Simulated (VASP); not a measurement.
Crystal: TaO2.

```
Ta O
1.0
     4.95233    0.00000    0.00000
     0.00000    4.95233    0.00000
     0.00000    0.00000    2.85502
Ta O
2 4
Direct
  0.00000 0.00000 0.50000
  0.50000 0.50000 0.00000
  0.71329 0.28671 0.50000
  0.28671 0.71329 0.50000
  0.21329 0.21329 0.00000
  0.78671 0.78671 0.00000
```

The cell comes from a database or a generator and needn't be the stable form of this composition.

Base run:

- Program: VASP 6.6.1
- Functional: r2SCAN
- Potentials or basis: VASP PAW PBE potentials, release 64 (Ta_pv, O)
- Cutoff: 520 eV
- k mesh: 8 × 8 × 12
- Occupations: gaussian, width 0.1 eV
- Spin: no spin polarisation

Its results: band gap on the k mesh none (metal or under the smearing width); pressure 2.6 GPa; largest force 0.297 eV/Å.

**Question.** The run is repeated on the same cell with these changes: functional from r2SCAN to PBEsol; occupations from gaussian, width 0.1 eV to gaussian, width 0.5 eV. What comes out?

**Answer.** Band gap on the k mesh none (metal or under the smearing width); pressure 0.5 GPa; largest force 0.050 eV/Å.

Caveats: the PAW data sets were made with another functional, which shifts forces and pressure a little.

Wall time of the runs with 6 atoms in the input: PBEsol single point, 75 s; r2SCAN single point, 6.2 min. They ran on one MPI rank of Intel Xeon 6975P-C (Granite Rapids). Launch command: `mpirun -np 1 vasp_std > vasp.out`. The times give a sense of scale, and aren't a controlled comparison. The hosts were shared with other jobs.
